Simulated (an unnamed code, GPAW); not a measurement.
Given: the input of a run of GPAW 26.7.0 (ASE script) on SiC (Moissanite 3C). 

run.py

```python
from ase import Atoms
from ase.dft.bandgap import bandgap
from ase.io import write
from ase.units import GPa
from gpaw import GPAW, PW

atoms = Atoms(['Si', 'C'],
              cell=[[0.0, 2.179, 2.179],
                    [2.179, 0.0, 2.179],
                    [2.179, 2.179, 0.0]],
              scaled_positions=[[0.0, 0.0, 0.0],
                                [0.75, 0.75, 0.75]],
              pbc=True)

calc = GPAW(mode=PW(800),
            xc='PBE',
            kpts={'size': (10, 10, 10), 'gamma': True},
            occupations={'name': 'methfessel-paxton', 'order': 0, 'width': 0.013000000000000001},
            nbands=11,
            convergence={'density': 1e-05, 'energy': 1e-05},
            maxiter=150,
            txt='gpaw.txt')
atoms.calc = calc
energy = atoms.get_potential_energy()
forces = atoms.get_forces()
stress = atoms.get_stress()
calc.write('gs.gpw')
write('result.traj', atoms)
print(f'Energy: {energy:.6f} eV')
print('Forces (eV/A):')
print(forces.round(4))
print('Stress (GPa):', (stress / GPa).round(3))
print('Fermi level:', round(calc.get_fermi_level(), 4), 'eV')
print(f'Gap: {bandgap(calc)[0]:.4f} eV, direct: {bandgap(calc, direct=True)[0]:.4f} eV')
```

Potentials or basis: GPAW PAW data sets (gpaw-data 1.2.1), pw.

Command:

```sh
$ OMP_NUM_THREADS=1 python run.py
```

What does the same run look like in the unnamed code? Potentials or basis there: all-electron LAPW, scalar-relativistic.

As run (cutoffs and basis follow the program's own potentials, and thresholds, step limits or extra output files can differ):

Contents of input.yaml:

```yaml
crystal:
  lattice:
    - [0.0, 2.179, 2.179]
    - [2.179, 0.0, 2.179]
    - [2.179, 2.179, 0.0]
  atoms:
    - { symbol: Si, position: [0.0, 0.0, 0.0] }
    - { symbol: C, position: [0.75, 0.75, 0.75] }
kpoints:
  mp_grid: { grid: [10, 10, 10] }
scf:
  occupations: { method: gaussian, width: 0.013 }
hamiltonian:
  xc: pbe
  pseudopotentials: { kind: all_electron, lapw: { basis_error: 0.001 } }
output:
  forces: true
  stress: true
  eigenvalues: true
```

Potentials or basis: all-electron LAPW, scalar-relativistic.

Run with:

```sh
$ dft run input.yaml --threads 1 --pin off --max-ram 3072MiB --backend cpu --events-out ev --progress --plain --runs-dir out
```

Both were run:

|  | GPAW | unnamed code |
| --- | --- | --- |
| Pressure | 4.5 GPa | 3.3 GPa |

Where the unnamed code's input types no cutoff or centring, it takes its own default and a Γ-centred mesh.

Pressure is positive in compression.

Wall-clock times with 2 atoms in the input: PBE single point in the unnamed code, 5.2 s on one thread of Intel Xeon Platinum 8488C (Sapphire Rapids). Each time covers all that its run computed. The hosts were shared with other jobs. The unnamed code was a development build.
